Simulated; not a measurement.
## Polymorphs of ZrSi₂

These are results of an electronic-structure code, DFT PBE, scalar-relativistic, plane waves, PAW, not measurements. Settings: cutoff 420 eV, Γ-centred meshes no coarser than 0.19 Å⁻¹ for metals and 0.3 Å⁻¹ for insulators (2π included), Gaussian smearing.

Temperature and zero-point effects are left out. Only the structures computed here compete, so a lower one can exist. For metals, differences of a few meV/atom aren't resolved. No run is spin-polarised.

```tsv
#	started from	space group	atoms	V (Å³/atom)	ΔE (meV/atom)	gap on mesh (eV)
1	database cell	Cmcm (No. 63)	6	16.8	0	0.00
2	ThSi2 type	I4_1/amd (No. 141)	6	17.3	331	0.00
3	AlB2 type	P6/mmm (No. 191)	3	16.8	361	0.00
4	rutile type, changed	P4_2/mnm (No. 136)	6	23.8	1092	0.00
```

The lowest structure: Space group Cmcm (No. 63), orthorhombic, a = 3.704 Å, b = 14.787 Å, c = 3.680 Å. Zr is coordinated by 10 Si at 2.72–2.99 Å; Si on Wyckoff site c (2 atoms of the primitive cell) is coordinated by 2 Si at 2.42 Å, 4 Zr at 2.72 Å and 2 Zr at 2.99 Å; around Si on Wyckoff site c (2 atoms of the primitive cell) lie 4 Si at 2.61 Å and 4 Zr at 2.82–2.83 Å. Its energy against the elements is -0.66 eV/atom. Formation energies are uncorrected and refer to the lowest elemental structures computed at the same level.

```cif
data_structure
_symmetry_space_group_name_H-M 'Cmcm'
_symmetry_Int_Tables_number 63
_cell_length_a 3.7042
_cell_length_b 14.7873
_cell_length_c 3.6796
_cell_angle_alpha 90.000
_cell_angle_beta 90.000
_cell_angle_gamma 90.000
_cell_volume 201.55
loop_
_atom_site_label
_atom_site_type_symbol
_atom_site_symmetry_multiplicity
_atom_site_Wyckoff_symbol
_atom_site_fract_x
_atom_site_fract_y
_atom_site_fract_z
_atom_site_occupancy
Zr1 Zr 4 c 0.00000 0.10534 0.25000 1
Si1 Si 4 c 0.50000 0.05309 0.75000 1
Si2 Si 4 c 0.50000 0.24971 0.25000 1
```

The second: Space group I4_1/amd (No. 141), tetragonal, a = 3.640 Å, c = 15.628 Å. Around Zr lie 8 Si at 2.85 Å, 4 Si at 3.24 Å and 4 Zr at 3.64 Å; Si is coordinated by 3 Si at 2.34–2.44 Å.

Time and hardware: 10 of the runs behind this (inputs of 2 to 6 atoms) needed 1.4 s to 7.5 min of wall time each (median 52 s), on 1 to 4 threads of various Arm Neoverse and Intel Xeon processors (where recorded). Launch command of the longest: `dft run input.yaml --threads 1 --pin off --max-ram 2560MiB --backend cpu --events-out ev --progress --plain --runs-dir out`. Some hosts were shared, and the program was a development build.
